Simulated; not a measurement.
Runs of the program on SiO2. Symmetry: P3_221, No. 154, trigonal system. The conventional cell has a = 4.917 Å, b = 4.917 Å, c = 5.432 Å, α = 90.00°, β = 90.00°, γ = 120.00°. Si (site symmetry 2) is surrounded by 4 O at 1.61 to 1.62 Å. O (site symmetry 1) has 2 Si at 1.61 to 1.62 Å as nearest neighbours. The cell comes from a database or a generator and needn't be the stable form of this composition.

```tsv
task	level	cell	cutoff (eV)	smearing	points for each segment of the path	gap on the mesh (eV)	pressure (GPa)	largest force (eV/Å)
single point	PBE	as given	420	gaussian 0.014 eV	-	5.95	5.6	0.28
relaxation of cell and atoms	PBEsol	relaxed	420	fermi-dirac 0.05 eV	-	5.72	0.0	-
band structure	RPBE	as given	420	fermi-dirac 0.05 eV	10	(b)	9.0	0.41
single point	PBE	as given	420	gaussian 0.013 eV	-	5.95	5.6	0.28
band structure	r2SCAN	as given	500	fermi-dirac 0.05 eV	10	6.60	0.1	(a)
```

Alike in all rows: potentials or basis built-in PAW; no spin polarisation; k mesh 6 × 6 × 5.

Q: Fill in the values left out.

A: (a) 0.03; (b) 6.18.

Caveats: odd divisions of the mesh miss points on the zone boundary, where band edges often lie, so the gap on the mesh can be too wide (some runs); the PAW data sets come from PBE, with cores solved anew for the run's functional, which leaves a small shift of forces and pressure (some runs); the plane-wave basis is chosen anew once the cell has moved, so the energies of steps on either side of that aren't comparable (some runs).

A k mesh can miss the band edges.

Wall times with 9 atoms in the input: PBE single point (2 runs), 4.3 to 4.9 s each; RPBE band structure, 12 s; PBEsol cell relaxation, 17 s; r2SCAN band structure, 52 s. They ran on 4 threads of Arm Neoverse N1 or Arm Neoverse V2. Launch command: `dft run input.yaml --threads 4 --pin off --max-ram 11264MiB --backend cpu --events-out ev --progress --plain --runs-dir out`. This isn't a like-for-like benchmark. The hosts were shared, so the times are rough. The program was a development build.
